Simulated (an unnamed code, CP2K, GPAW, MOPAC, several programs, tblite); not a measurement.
## What each method gives for ZnAg₂SnS₄ (I-42m)

ZnAg₂SnS₄ (I-42m) from a database of computed structures, relaxed with r2SCAN in the unnamed code, was computed with several methods. The symmetry is I-42m (No. 121, tetragonal); a = 5.484 Å, c = 12.188 Å in the conventional setting, 22.91 Å³ an atom. Around Zn lie 4 S at 2.35 Å; around Ag lie 4 S at 2.55 Å; around Sn lie 4 S at 2.43 Å; around S lie 1 Zn at 2.35 Å and 1 Sn at 2.43 Å and 2 Ag at 2.55 Å. The values are computed, spin-unpolarised, and not measurements.

```cif
data_structure
_symmetry_space_group_name_H-M 'I-42m'
_symmetry_Int_Tables_number 121
_cell_length_a 5.4845
_cell_length_b 5.4845
_cell_length_c 12.1878
_cell_angle_alpha 90.000
_cell_angle_beta 90.000
_cell_angle_gamma 90.000
_cell_volume 366.60
loop_
_atom_site_label
_atom_site_type_symbol
_atom_site_symmetry_multiplicity
_atom_site_Wyckoff_symbol
_atom_site_fract_x
_atom_site_fract_y
_atom_site_fract_z
_atom_site_occupancy
Zn1 Zn 2 a 0.00000 0.00000 0.00000 1
Ag1 Ag 4 d 0.00000 0.50000 0.25000 1
Sn1 Sn 2 b 0.50000 0.50000 0.00000 1
S1 S 8 i 0.74421 0.25579 0.38541 1
```

Gaps and times are for a single point on this cell; volume and bulk modulus come from each method's own relaxation or energy curve at fixed shape, which is too stiff where a cell has free coordinates or axes. Times are rough, from shared hosts (Arm Neoverse V2), and each method has its own mesh and cell size. A dagger marks a closed or tiny gap in a crystal that DFT finds insulating: a failure of the method or a wrong SCF state. A double dagger marks a value from a curve with shape and coordinates held. PM7 (MOPAC), GFN1-xTB (tblite), GFN2-xTB (tblite) treat a cluster of cells at its zone centre, which samples few k points: where these miss a band edge, the gap comes out too large for that reason alone. Gaps from k meshes are read at a limited set of points (mesh, symmetry points, PBE's band edges), so each method's own least gap may be somewhat smaller. xTB and the PM methods were fitted mostly to molecules, and can miss a solid's gap by electronvolts. Minimal bases can be far off for gaps. GLLB-SC's gap includes the derivative discontinuity. d marks a direct gap, i an indirect one (no mark: not told apart), a dash a value that wasn't computed or didn't pass its checks.

```json
{"method": "GFN1-xTB (tblite)", "kind": "tight binding", "gap (eV)": "0.21", "own volume (Å³/atom)": "22.96‡", "bulk modulus (GPa)": "67‡", "atoms computed": "64", "processor time": "–"}
{"method": "GFN2-xTB (tblite)", "kind": "tight binding", "gap (eV)": "0.00†", "own volume (Å³/atom)": "24.83‡", "bulk modulus (GPa)": "46‡", "atoms computed": "64", "processor time": "–"}
{"method": "light PBE (260 eV, its own mesh)", "kind": "light plane-wave", "gap (eV)": "0.33 d", "own volume (Å³/atom)": "–", "bulk modulus (GPa)": "–", "atoms computed": "8", "processor time": "11 s"}
{"method": "PBE/SZV (CP2K)", "kind": "small basis", "gap (eV)": "0.00†", "own volume (Å³/atom)": "23.77‡", "bulk modulus (GPa)": "76‡", "atoms computed": "8", "processor time": "–"}
{"method": "PBE", "kind": "semilocal", "gap (eV)": "0.30 d", "own volume (Å³/atom)": "23.55", "bulk modulus (GPa)": "59‡", "atoms computed": "8", "processor time": "34 s"}
{"method": "r2SCAN", "kind": "semilocal", "gap (eV)": "0.67 d", "own volume (Å³/atom)": "22.91", "bulk modulus (GPa)": "67‡", "atoms computed": "8", "processor time": "73 s"}
{"method": "PBE/DZVP (CP2K)", "kind": "small basis", "gap (eV)": "0.30 d", "own volume (Å³/atom)": "23.86‡", "bulk modulus (GPa)": "57‡", "atoms computed": "8", "processor time": "–"}
{"method": "GLLB-SC (GPAW)", "kind": "model potential", "gap (eV)": "1.22", "own volume (Å³/atom)": "–", "bulk modulus (GPa)": "–", "atoms computed": "8", "processor time": "–"}
{"method": "PM7 (MOPAC)", "kind": "semi-empirical", "gap (eV)": "3.39", "own volume (Å³/atom)": "–", "bulk modulus (GPa)": "–", "atoms computed": "64", "processor time": "–"}
```

Against r2SCAN (0.67 eV) and with closed or daggered gaps left aside, the nearest gap at the points sampled is that of light PBE (260 eV, its own mesh) (-0.33 eV) and the farthest that of PM7 (MOPAC) (+2.72 eV). r2SCAN is only a yardstick of convenience: semilocal gaps usually lie below measured ones, which GLLB-SC and hybrids aim to mend.

Volumes against r2SCAN's: PBE +2.8 %.

The runs are scalar-relativistic, without spin-orbit coupling.
